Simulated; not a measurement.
# Mg3Si: the effect of functional

Crystal: Mg3Si.

```
Si Mg
1.0
     3.12725    0.00000    0.00000
     0.00000    4.93519    0.00000
     0.00000    0.00000    5.19634
Si Mg
1 3
Direct
  0.50000 0.00000 0.16437
  0.50000 0.50000 0.84138
  0.00000 0.50000 0.32648
  0.00000 0.00000 0.66778
```

The cell comes from a database or a generator and needn't be the stable form of this composition.

Alike in all runs:

| Item | Value |
| --- | --- |
| Program | unnamed code |
| Task | band structure |
| Potentials or basis | all-electron LAPW, scalar-relativistic |
| Basis error allowed | 0.002 eV/atom |
| k mesh | 9 × 6 × 5 |
| Occupations | fermi-dirac, width 0.05 eV |
| Spin | no spin polarisation |

```tsv
functional	cutoff	pressure (GPa)
PBEsol	117 eV (chosen from the basis error)	-1.2
LDA	118 eV (chosen from the basis error)	-2.7
r2SCAN	117 eV (chosen from the basis error)	-0.9
PBE	117 eV (chosen from the basis error)	?
```

Problem. What does the run with functional PBE give?

Solution. Pressure -0.1 GPa.

Wall times with 4 atoms in the input: PBEsol band structure, 9.4 s; PBE band structure, 9.5 s; LDA band structure, 10 s; r2SCAN band structure, 13 s. They ran on 2 threads of Intel Xeon Platinum 8488C (Sapphire Rapids). Each time covers all that its run computed. The hosts were shared, and the program was a development build.
